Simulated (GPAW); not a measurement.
# GeSe (Fm-3m) in GPAW: single point with LDA

Aim: the single point of GeSe with LDA.

Program: GPAW 26.7.0. These are calculated values, not measurements. Logs are shortened: lines on timing, memory, paths and dates and some standing lists are left out, and cuts for length are marked. The log counts tension as positive stress, the text compression.

## 1. The structure

It takes space group Fm-3m (No. 225, cubic). Conventional cell: a = 5.617 Å, b = 5.617 Å, c = 5.617 Å, α = 90.00°, β = 90.00°, γ = 90.00°. Se (site symmetry m-3m) is surrounded by 6 Ge at 2.81 Å. Around Ge (site symmetry m-3m) lie 6 Se at 2.81 Å.

Measurements of this composition are mostly on another form, of space group No. 62.

## 2. Single point, LDA

The input, run.py:

```python
from ase.dft.bandgap import bandgap
from ase.io import write
from ase.spacegroup import crystal
from ase.units import GPa
from gpaw import GPAW, PW

# Se 4b
# Ge 4a
atoms = crystal(['Se', 'Ge'],
                basis=[[0.5, 0.0, 0.0],
                       [0.0, 0.0, 0.0]],
                spacegroup=225, setting=1,  # Fm-3m
                cellpar=[5.61690731, 5.61690731, 5.61690731, 90.0, 90.0, 90.0],
                primitive_cell=True)

calc = GPAW(mode=PW(450),
            xc='LDA',
            kpts={'size': (7, 7, 7), 'gamma': True},
            occupations={'name': 'fermi-dirac', 'width': 0.05},
            nbands=13,
            maxiter=120,
            txt='gpaw.txt')
atoms.calc = calc
energy = atoms.get_potential_energy()
forces = atoms.get_forces()
stress = atoms.get_stress()
calc.write('gs.gpw')
write('result.traj', atoms)
print(f'Energy: {energy:.6f} eV')
print('Forces (eV/A):')
print(forces.round(4))
print('Stress (GPa):', (stress / GPa).round(3))
print('Fermi level:', round(calc.get_fermi_level(), 4), 'eV')
print(f'Gap: {bandgap(calc)[0]:.4f} eV, direct: {bandgap(calc, direct=True)[0]:.4f} eV')
```

Potentials or basis: the program's PAW data sets (release 1.2.1) made for this functional, pw.

The run is started by

```bash
> OMP_NUM_THREADS=1 python run.py
```

gpaw.txt:

```text
__  _  _
 | _ |_)|_||  |
 |__||  | ||/\| - 26.7.0

Input parameters:
  mode=PW(ecut=450.00000000000006),
  kpts=MonkhorstPack(size=(7, 7, 7), gamma=True),
  maxiter=120,
  nbands=13,
  occupations=Occupations(name='fermi-dirac', width=0.05),
  xc=XC(name='LDA')

Diagonalizing LCAO Hamiltonian
Converting LCAO to pw mode

                Se

       Ge

Atoms  # Å, Bohr magnetons
|   | symbol |        x |        y |        z |    initial magnetic moments |
|---|--------|----------|----------|----------|-----------------------------|
| 0 |     Se | 2.808454 | 2.808454 | 2.808454 | ( 0.0000,  0.0000,  0.0000) |
| 1 |     Ge | 0.000000 | 0.000000 | 0.000000 | ( 0.0000,  0.0000,  0.0000) |

Unit cell  # Å
| periodic |        x |        y |        z |  lengths |    angles |
|----------|----------|----------|----------|----------|-----------|
|      yes | 0.000000 | 2.808454 | 2.808454 | 3.971753 | 60.000000 |
|      yes | 2.808454 | 0.000000 | 2.808454 | 3.971753 | 60.000000 |
|      yes | 2.808454 | 2.808454 | 0.000000 | 3.971753 | 60.000000 |

Number of symmetries: 48
Symmetry operations  # r_c * U_cc + t_c -> r_c
|    | kind |            matrix            |
|----|------|------------------------------|
|  0 |  σ   |  1, 0, 0,  1, 0,-1,  1,-1, 0 |
|  1 |  C2  |  1, 0, 0,  1,-1, 0,  1, 0,-1 |
|  2 |  E   |  1, 0, 0,  0, 1, 0,  0, 0, 1 |
|  3 |  σ   |  1, 0, 0,  0, 0, 1,  0, 1, 0 |
|  4 |  C4  |  1, 0,-1,  1, 0, 0,  1,-1, 0 |
|  5 |  S6  |  1, 0,-1,  1,-1, 0,  1, 0, 0 |
|  6 |  σ   |  1, 0,-1,  0, 1,-1,  0, 0,-1 |
|  7 |  C3  |  1, 0,-1,  0, 0,-1,  0, 1,-1 |
|  8 |  S6  |  1,-1, 0,  1, 0, 0,  1, 0,-1 |
|  9 |  C4  |  1,-1, 0,  1, 0,-1,  1, 0, 0 |
| 10 |  C3  |  1,-1, 0,  0,-1, 1,  0,-1, 0 |
| 11 |  σ   |  1,-1, 0,  0,-1, 0,  0,-1, 1 |
| 12 |  σ   |  0, 1, 0,  1, 0, 0,  0, 0, 1 |
| 13 |  C4  |  0, 1, 0,  0, 1,-1, -1, 1, 0 |
| 14 |  C3  |  0, 1, 0,  0, 0, 1,  1, 0, 0 |
| 15 |  S6  |  0, 1, 0, -1, 1, 0,  0, 1,-1 |
| 16 |  C2  |  0, 1,-1,  1, 0,-1,  0, 0,-1 |
| 17 |  σ   |  0, 1,-1,  0, 1, 0, -1, 1, 0 |
| 18 |  S4  |  0, 1,-1,  0, 0,-1,  1, 0,-1 |
| 19 |  C4  |  0, 1,-1, -1, 1, 0,  0, 1, 0 |
| 20 |  C3  |  0, 0, 1,  1, 0, 0,  0, 1, 0 |
| 21 |  σ   |  0, 0, 1,  0, 1, 0,  1, 0, 0 |
| 22 |  S6  |  0, 0, 1,  0,-1, 1, -1, 0, 1 |
| 23 |  C4  |  0, 0, 1, -1, 0, 1,  0,-1, 1 |
| 24 |  S4  |  0, 0,-1,  1, 0,-1,  0, 1,-1 |
| 25 |  C3  |  0, 0,-1,  0, 1,-1,  1, 0,-1 |
| 26 |  C2  |  0, 0,-1,  0,-1, 0, -1, 0, 0 |
| 27 |  S6  |  0, 0,-1, -1, 0, 0,  0,-1, 0 |
| 28 |  S4  |  0,-1, 1,  1,-1, 0,  0,-1, 0 |
| 29 |  C4  |  0,-1, 1,  0, 0, 1, -1, 0, 1 |
| 30 |  C2  |  0,-1, 1,  0,-1, 0,  1,-1, 0 |
| 31 |  σ   |  0,-1, 1, -1, 0, 1,  0, 0, 1 |
| 32 |  C3  |  0,-1, 0,  1,-1, 0,  0,-1, 1 |
| 33 |  S6  |  0,-1, 0,  0, 0,-1, -1, 0, 0 |
| 34 |  S4  |  0,-1, 0,  0,-1, 1,  1,-1, 0 |
| 35 |  C2  |  0,-1, 0, -1, 0, 0,  0, 0,-1 |
| 36 |  C2  | -1, 1, 0,  0, 1, 0,  0, 1,-1 |
| 37 |  S6  | -1, 1, 0,  0, 1,-1,  0, 1, 0 |
| 38 |  S4  | -1, 1, 0, -1, 0, 1, -1, 0, 0 |
| 39 |  C3  | -1, 1, 0, -1, 0, 0, -1, 0, 1 |
| 40 |  S6  | -1, 0, 1,  0, 0, 1,  0,-1, 1 |
| 41 |  C2  | -1, 0, 1,  0,-1, 1,  0, 0, 1 |
| 42 |  C3  | -1, 0, 1, -1, 1, 0, -1, 0, 0 |
| 43 |  S4  | -1, 0, 1, -1, 0, 0, -1, 1, 0 |
| 44 |  C2  | -1, 0, 0,  0, 0,-1,  0,-1, 0 |
| 45 |  i   | -1, 0, 0,  0,-1, 0,  0, 0,-1 |
| 46 |  σ   | -1, 0, 0, -1, 1, 0, -1, 0, 1 |
| 47 |  C2  | -1, 0, 0, -1, 0, 1, -1, 1, 0 |

BZ-sampling:
  Number of BZ points: 343
  Number of IBZ points: 20

  Monkhorst-Pack size: [7, 7, 7]
  Monkhorst-Pack shift: [0, 0, 0]

K-points  # in reciprocal-cell coordinates
|     |                                coordinates |     weight |
|-----|--------------------------------------------|------------|
|   0 | (  0.00000000,   0.00000000,   0.00000000) | 0.00291545 |
|   1 | (  0.14285714,   0.14285714,   0.00000000) | 0.01749271 |
|   2 | (  0.14285714,   0.14285714,   0.14285714) | 0.02332362 |
|   3 | (  0.28571429,   0.14285714,   0.14285714) | 0.03498542 |
|   4 | (  0.28571429,   0.28571429,   0.00000000) | 0.01749271 |
|   5 | (  0.28571429,   0.28571429,   0.14285714) | 0.06997085 |
|   6 | (  0.28571429,   0.28571429,   0.28571429) | 0.02332362 |
|   7 | (  0.42857143,  -0.28571429,  -0.28571429) | 0.03498542 |
|   8 | (  0.42857143,   0.28571429,  -0.42857143) | 0.13994169 |
|   9 | (  0.42857143,   0.28571429,  -0.28571429) | 0.06997085 |
| ... |                                            |            |
|  19 | (  0.42857143,   0.42857143,   0.42857143) | 0.02332362 |

Plane wave coefficients: 975
Cutoff: 450.00000000000006 eV

Spin-components: 1 (collinear spins)
Bands:           13
Projectors:      10
Spin-degeneracy: 2
Datatype:        complex128

Parallelization:
  kpt:    1
  domain: 1
  band:   1

Density:
  Valence electrons: 10.0
  Components: 1
  Grid points: [20 20 20]
  Charge: 0.0  # |e|

Potential:
  Grid points: [20 20 20]

species:
  Se:
    name:    Selenium
    Z:       34.0
    valence: 6
    core:    28
    charge:  0.0  # [|e|]
    compensation charges:
      type: gauss
      rc: 0.27  # [Å]
      lmax: 2
    cutoffs:
      filter: 1.77  # [Å]
      core: 2.67  # [Å]
    projectors
    | kind |    occ | energy [eV] | rcut [Å] |
    |------|--------|-------------|----------|
    |   4s |  2.000 |     -17.472 |    0.847 |
    |   4p |  4.000 |      -6.656 |    1.005 |
    |    s |        |       9.739 |    0.847 |
    |    p |        |      20.555 |    1.005 |
    |    d |        |       0.000 |    0.847 |

    Using partial waves for Se as LCAO basis

  Ge:
    name:    Germanium
    Z:       32.0
    valence: 4
    core:    28
    charge:  0.0  # [|e|]
    compensation charges:
      type: gauss
      rc: 0.32  # [Å]
      lmax: 2
    cutoffs:
      filter: 1.77  # [Å]
      core: 3.42  # [Å]
    projectors
    | kind |    occ | energy [eV] | rcut [Å] |
    |------|--------|-------------|----------|
    |   4s |  2.000 |     -11.940 |    1.005 |
    |   4p |  2.000 |      -4.047 |    1.005 |
    |    s |        |      15.272 |    1.005 |
    |    p |        |      23.164 |    1.005 |
    |    d |        |       0.000 |    1.005 |

    Using partial waves for Ge as LCAO basis

Reference energy: -123034.991355  # eV

eigensolver:
  PPCG
  Converge bands: occupied
  niter=2

density mixing:
  MSR1-Mixer
  Pratt-step length: 0.05
  Maximum mixing coefficient: 0.75
  Old densities: 10
  SVD Regularization: 0.005
  Good broyden scale: 1.0
  Trust region scale: 1.0
  Backstep threshold: 4.0
  History deletion threshold: 6.0
  Fourier metric: weight=20.0, sigma=0.015

occupation numbers:
  Fermi-Dirac:
    width: 0.0500  # eV

poisson solver:
  ecut: 3600.0000000000005  # eV

xc functional:
  name: None

convergence criteria:
- Maximum [total energy] change in last 3 cyles: 0.0005 eV / valence electron
- Maximum integral of absolute [dens]ity change: 0.0001 electrons / valence electron
- Maximum integral of absolute [eigenst]ate change: 4e-08 eV^2 / valence electron
maximum number of iterations: 120

SCF iterations
|iter     | |      energy | eigst |  dens |
|---------|-|-------------|-------|-------|
|iter:   1| |   -9.906048 | -0.66 |       |
|iter:   2| |   -9.886340 | -2.78 | -1.14 |
|iter:   3| |   -9.816642 | -2.83 | -1.19 |
|iter:   4| |   -9.816016 | -4.38 | -1.80 |
|iter:   5| |   -9.815854c| -5.05 | -2.22 |
|iter:   6| |   -9.815851c| -6.20 | -3.28 |
|iter:   7| |   -9.815851c| -7.24 | -4.07c|
|iter:   8| |   -9.815851c| -7.66c| -4.57c|

Converged in 8 steps
Energy contributions relative to reference atoms: (reference = -123034.991355)

Energy contributions:
  Kinetic:          10.999568
  Coulomb:         -11.329989
  Zero:             -0.035609
  External:          0.000000
  Xc:               -9.449814
  Entropy:          -0.000015
  Spinorbit:         0.000000
  ----------------------------
  Free energy:      -9.815859
  Extrapolated:     -9.815851

dipole moment: (-18.559447, -18.559447, -18.559447)  # |e|*Ang

Fermi level: 6.600
Eigenvalues  # (at kpt = [0.000, 0.000, 0.000])
| band index |      eig [eV] | occ [0-2] |
|------------|---------------|-----------|
|          0 |        -8.391 |     2.000 |
|          1 |         0.926 |     2.000 |
|          2 |         4.247 |     2.000 |
|          3 |         4.247 |     2.000 |
|          4 |         4.247 |     2.000 |
|          5 |        10.558 |     0.000 |
|          6 |        10.558 |     0.000 |
|          7 |        10.558 |     0.000 |
|          8 |        12.547 |     0.000 |
|          9 |        12.547 |     0.000 |
|         10 |        12.547 |     0.000 |
|         11 |        14.971 |     0.000 |
|         12 |        14.980 |     0.000 |

Gap: 0.829 eV
Transition (v -> c):
  (s=0, k=19, n=4, [0.43, 0.43, 0.43]) -> (s=0, k=19, n=5, [0.43, 0.43, 0.43])
No difference between direct/indirect transitions

Forces  # eV/Ang
|        x |       y |       z |
|----------|---------|---------|
| -0.00000 | 0.00000 | 0.00000 |  # Se   0
|  0.00000 | 0.00000 | 0.00000 |  # Ge   1

Stress tensor  # eV/Ang^3
|         x |        y |         z |
|-----------|----------|-----------|
|  0.023705 | 0.000000 | -0.000000 |
|  0.000000 | 0.023705 |  0.000000 |
| -0.000000 | 0.000000 |  0.023705 |

# Writing to gs.gpw (mode='')
```

Run time: 4.8 s. Hardware: 1 thread of Arm Neoverse V1, shared host; peak memory 0.13 GiB.

Results:

* Free energy: -9.8159 eV
* Pressure: -3.8 GPa

Caveat: the cutoff is short for stress and forces, so pressures can be off by a GPa or more; this odd mesh misses L, where the gap lies, so gap, dielectric constants and Born charges aren't listed.
